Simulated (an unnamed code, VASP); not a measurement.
**GaP in VASP and in the unnamed code**

```xyz
4
Lattice="3.8417 0.0000 0.0000 -1.9209 3.3270 0.0000 0.0000 0.0000 6.3329" Properties=species:S:1:pos:R:3 pbc="T T T"
Ga    0.0000    2.2180    0.0003
Ga    1.9209    1.1090    3.1668
P     0.0000    2.2180    2.3682
P     1.9209    1.1090    5.5346
```

Measurements of this composition are mostly on another form, of space group No. 216.

Alike in both runs: task relaxation of cell and atoms; functional PBE; k mesh 8 × 8 × 4; occupations fermi-dirac, width 0.05 eV; no spin polarisation.

```csv
,VASP,unnamed code
version,VASP 6.6.1,unnamed code
potentials or method,"VASP PAW PBE potentials, release 54 (Ga_d, P)",unnamed-code PAW
plane-wave cutoff (eV),600,420
valence electrons in the cell,36,36
```

```csv
,VASP,unnamed code,unnamed code less VASP
"gap on the k mesh at the Fermi level, each at its own relaxed structure (eV)",1.29,1.29,-0.003
relaxed volume (Å³/atom),20.86,20.85,-0.008
relaxed cell length with the largest relative difference (Å),6.397,6.394,-0.0033
energy change over the relaxation (meV/atom),-5,-5,-0.1
```

Caveats: the plane-wave basis is chosen anew once the cell has moved, so the energies of steps on either side of that aren't comparable (unnamed code). A k mesh can miss the band edges. As with any semilocal functional, this PBE gap is likely too small.

Cost of the runs:

|  | VASP | unnamed code |
| --- | --- | --- |
| wall time | not given | 27 s |
| run on | 1 core | 2 threads |
| processor | Intel Xeon Platinum 8488C (Sapphire Rapids) | AMD EPYC (Zen 3) |
| launch command | `mpirun -np 1 vasp_std > vasp.out` | `dft run input.yaml --threads 2 --pin off --max-ram 5632MiB --backend cpu --events-out ev --progress --plain --runs-dir out` |

Each run was timed once on a shared host, so it is rough. The unnamed code's time covers its whole relaxation, of 4 steps. The unnamed code was a development build. These times show the scale of the cost.
